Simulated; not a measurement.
Clusters are cut from relaxed bulk TaC (Fm-3m, 11.20 Å³/atom, gap on the mesh 0.00 eV) and relaxed in a periodic box with vacuum; the excess energy counts from that bulk.

These are results of DFT PBE, scalar-relativistic, plane waves, PAW, not measurements.

Settings: cutoff 420 eV, Γ-centred mesh 1×1×1 on the computed 14-atom cell, Gaussian smearing of 0.05 eV; collinear spin from starting moments 1.2 0.4 0.4 1.2 1.2 0.4 0.4 1.2 1.2 0.4 1.2 1.2 0.4 0.4 μB.

Start (Ta7C7, sphere cut, shaken):

```
CELL_PARAMETERS angstrom
13.00000 0.00000 0.00000
0.00000 13.30000 0.00000
0.00000 0.00000 11.30000
ATOMIC_POSITIONS crystal
Ta 0.48968 0.50218 0.41102
C 0.31221 0.50154 0.40371
C 0.67522 0.49920 0.39253
Ta 0.50376 0.31872 0.59172
Ta 0.50148 0.68083 0.58925
C 0.68392 0.33619 0.58866
C 0.68097 0.66196 0.59595
Ta 0.33509 0.49840 0.59255
Ta 0.66891 0.49336 0.61343
C 0.50552 0.49981 0.60421
Ta 0.68530 0.33751 0.39700
Ta 0.68154 0.67642 0.37485
C 0.49963 0.33220 0.41103
C 0.49461 0.65502 0.40100
```

**Question.** Give the relaxed structure and its energy.

**Answer.** The free energy falls by 850 meV/atom.

```
excess energy (eV per host atom) : 1.974
gap on the mesh (eV)             : 0.24
size of the moment (μB per cell) : 1.00
```

Relaxed structure:
```
CELL_PARAMETERS angstrom
13.00000 0.00000 0.00000
0.00000 13.30000 0.00000
0.00000 0.00000 11.30000
ATOMIC_POSITIONS crystal
Ta 0.48810 0.49837 0.40763
C 0.33652 0.49761 0.44428
C 0.67659 0.49978 0.40749
Ta 0.50487 0.34568 0.57075
Ta 0.50246 0.65371 0.56754
C 0.66055 0.33912 0.58111
C 0.65801 0.66276 0.57776
Ta 0.34212 0.49878 0.61017
Ta 0.65648 0.50100 0.59123
C 0.50015 0.50001 0.61476
Ta 0.67365 0.34674 0.40711
Ta 0.67126 0.65272 0.40394
C 0.52480 0.33579 0.39327
C 0.52227 0.66125 0.38988
```

Spin-orbit coupling is left out, which matters for the bands of heavy elements.

Each run keeps its start's symmetry and one magnetic start, so lower states can exist.

Time: 2.6 min on 4 threads of Intel(R) Xeon(R) Platinum 8488C (Sapphire Rapids), with other jobs on the host, peak memory 1.8 GiB.